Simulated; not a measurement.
**How the vibrations of Ti change with volume**

The calculation used DFT PBE, scalar-relativistic, plane waves, PAW. Settings: 420 eV plane-wave cutoff, Γ-centred 12×12×14 mesh, Fermi-Dirac smearing of 0.15 eV. No spin polarisation. Phonons by linear response, acoustic sum rule imposed.

Equilibrium structure at this level:
```
CELL_PARAMETERS angstrom
4.58963 0.00000 0.00000
-2.29482 3.97474 0.00000
0.00000 0.00000 2.82959
ATOMIC_POSITIONS crystal
Ti 0.00000 0.00000 0.00000
Ti 0.33333 0.66667 0.50000
Ti 0.66667 0.33333 0.50000
```

In a metal, frequencies depend on the k mesh and the smearing, soft modes most.

Cells at 0.98 and 1.02 times the equilibrium volume were relaxed in shape and atoms as far as symmetry leaves them free; γ = −d ln ν / d ln V, modes matched by rank.

**Question.** Give the optical frequencies at Γ (cm⁻¹) at the three volumes and the mode Grüneisen parameters.

**Answer.**
| 0.98 V | V | 1.02 V | γ | degeneracy |
| --- | --- | --- | --- | --- |
| 122 | 119 | 117 | 1.12 | 1 |
| 170 | 160 | 151 | 2.98 | 2 |
| 194 | 188 | 181 | 1.67 | 2 |
| 217 | 212 | 207 | 1.19 | 1 |

**Question.** What pressures hold the two strained cells, and what bulk modulus follows?

**Answer.** 2.30 GPa at 0.98 V and -2.09 GPa at 1.02 V, so B = −dP/d ln V ≈ 110 GPa.

This form isn't the element's structure at ambient conditions.

Cost: 6 runs of about 6.1 core-minutes in all, on Intel Xeon 6975P-C (Granite Rapids) (shared hosts).